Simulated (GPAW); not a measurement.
Crystal: Al2Pt.

```
CELL_PARAMETERS angstrom
0.00000 2.95500 2.95500
2.95500 0.00000 2.95500
2.95500 2.95500 0.00000
ATOMIC_POSITIONS crystal
Pt 0.00000 0.00000 0.00000
Al 0.75000 0.75000 0.75000
Al 0.25000 0.25000 0.25000
```

- Program: GPAW 26.7.0
- Task: relaxation of cell and atoms
- Functional: PBEsol
- Dispersion: D4
- Potentials or basis: PAW data sets generated in the run's folder for this functional
- Cutoff: 600 eV
- Basis: pw
- k mesh: 8 × 8 × 8
- Occupations: fermi-dirac, width 0.05 eV
- Spin: no spin polarisation

At the start: pressure -2.6 GPa; volume 17.20 Å³/atom.

Task: Where does the relaxation end?

Result: Over 3 steps the energy falls by 2.7 meV/atom and the volume is 16.87 Å³/atom (-1.9 %); space group Fm-3m (No. 225, to 0.05 Å).

The path:
```csv
step,energy change (eV),largest force (eV/Å),pressure (GPa),volume (Å³)
1,0.0000,0.0000,-2.62,51.61
2,-0.0030,0.0000,-2.09,51.40
3,-0.0081,0.0000,0.05,50.61
```

Final structure:
```
Pt Al
1.0
     0.00000    2.93594    2.93594
     2.93594    0.00000    2.93594
     2.93594    2.93594    0.00000
Pt Al
1 2
Direct
  0.00000 0.00000 0.00000
  0.75000 0.75000 0.75000
  0.25000 0.25000 0.25000
```

Caveat: the real-space grid changes only in steps as the cell moves; pairwise dispersion overbinds metals, which lowers pressure and volume.

The PBEsol+D4 cell relaxation behind this (3 atoms in its input) took 1.7 min of wall time on one thread of Arm Neoverse V2. The host was shared with other jobs.
